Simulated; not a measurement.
**Tc: the effect of functional**

The system is Tc.

```xyz
2
Lattice="2.7400 0.0000 0.0000 -1.3700 2.3729 0.0000 0.0000 0.0000 4.3980" Properties=species:S:1:pos:R:3 pbc="T T T"
Tc    1.3700    0.7910    3.2985
Tc    0.0000    1.5819    1.0995
```

Alike in all runs:

| Property | Result |
| --- | --- |
| Program | unnamed code |
| Task | band structure |
| Potentials or basis | all-electron LAPW, scalar-relativistic |
| Cutoff | 261 eV (chosen from the basis error) |
| Basis error allowed | 0.001 eV/atom |
| k mesh | 11 × 11 × 6 |
| Occupations | fermi-dirac, width 0.05 eV |
| Spin | no spin polarisation |

Q: One run gave: pressure -2.1 GPa. Which functional did it use?
A. r2SCAN
B. PBEsol
C. PBE
D. LDA

A: A.

```csv
functional,pressure (GPa)
PBEsol,-6.6
LDA,-11.9
r2SCAN,-2.1
PBE,2.9
```

Timing: 4 timed runs behind this (inputs of 2 atoms) took 28 to 36 s of wall time each, on one thread of Arm Neoverse V2. The hosts were shared with other jobs. The program was a development build.
